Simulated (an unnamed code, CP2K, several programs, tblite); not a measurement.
ReSe2 (P-1): methods side by side

ReSe2 (P-1) from a database structure, relaxed with r2SCAN+rVV10 in the unnamed code, was computed with several methods. The symmetry is P-1 (No. 2, triclinic); a = 6.607 Å, b = 6.730 Å, c = 6.810 Å, α = 91.8°, β = 104.8°, γ = 118.9° in the conventional setting, 21.01 Å³ an atom. Re has 6 Se at 2.43–2.64 Å and 2 Re at 2.84–2.87 Å; Re has 6 Se at 2.47–2.60 Å and 3 Re at 2.73–2.87 Å; Se has 3 Re at 2.47 Å; Se has 3 Re at 2.43–2.54 Å; Se has 3 Re at 2.49–2.64 Å; Se has 3 Re at 2.58–2.60 Å. The values are computed, spin-unpolarised, and not measurements.

```
CELL_PARAMETERS angstrom
6.60682 0.00037 0.00442
-3.24987 5.89375 0.00762
-1.74138 -1.21342 6.47132
ATOMIC_POSITIONS crystal
Re 0.06463 0.31570 0.49193
Re 0.93537 0.68430 0.50807
Re 0.48723 0.29148 0.49716
Re 0.51277 0.70852 0.50284
Se 0.24925 0.38258 0.21014
Se 0.75075 0.61742 0.78986
Se 0.72229 0.34014 0.24319
Se 0.27771 0.65986 0.75681
Se 0.22545 0.10891 0.72044
Se 0.77455 0.89109 0.27956
Se 0.75383 0.13554 0.69380
Se 0.24617 0.86446 0.30620
```

Gaps and times are for a single point on this cell; volume and bulk modulus come from each method's own relaxation or energy curve at fixed shape, which is too stiff where a cell has free coordinates or axes. Times are rough, from shared hosts (Arm Neoverse V1), and each method has its own mesh and cell size. A double dagger marks a value from a curve with shape and coordinates held. A star marks a curve whose lowest point is an end point. GFN1-xTB (tblite) treats a cluster of cells at its zone centre, which samples few k points: where these miss a band edge, the gap comes out too large for that reason alone. Gaps from k meshes are read at a limited set of points (mesh, symmetry points, PBE's band edges), so each method's own least gap may be somewhat smaller. xTB and the PM methods were fitted mostly to molecules, and can miss a solid's gap by electronvolts. Minimal bases can be far off for gaps. Curves at held shape can't give the bulk modulus of a layered or molecular crystal, so none is listed. d marks a direct gap, i an indirect one (no mark: not told apart), a dash a value that wasn't computed or didn't pass its checks.

| method | kind | gap (eV) | own volume (Å³/atom) | bulk modulus (GPa) | atoms computed | processor time |
| --- | --- | --- | --- | --- | --- | --- |
| GFN1-xTB (tblite) | tight binding | 0.80 | 21.10‡ | – | 96 | – |
| light PBE (260 eV and a coarse mesh) | light plane-wave | 1.07 i | – | – | 12 | 13 s |
| PBE/SZV (CP2K) | small basis | 1.03 i | 23.44*‡ | – | 12 | – |
| PBE/DZVP (CP2K) | small basis | 1.10 i | 21.63‡ | – | 12 | – |
| PBE | semilocal | 1.08 i | – | – | 12 | 110 s |
| r2SCAN | semilocal | 1.20 i | – | – | 12 | 4 min |

Against r2SCAN (1.20 eV) and with closed or daggered gaps left aside, the nearest gap at the points sampled is that of PBE/DZVP (CP2K) (-0.10 eV) and the farthest that of GFN1-xTB (tblite) (-0.40 eV). r2SCAN is only a yardstick of convenience: semilocal gaps usually lie below measured ones, which GLLB-SC and hybrids aim to mend.

Runs without a result: GFN2-xTB (tblite) (single point), GLLB-SC (GPAW) (single point, out of time), PM7 (MOPAC) (single point, out of time).

Spin-orbit coupling is left out, which matters wherever the heavy atoms make up the band edges.
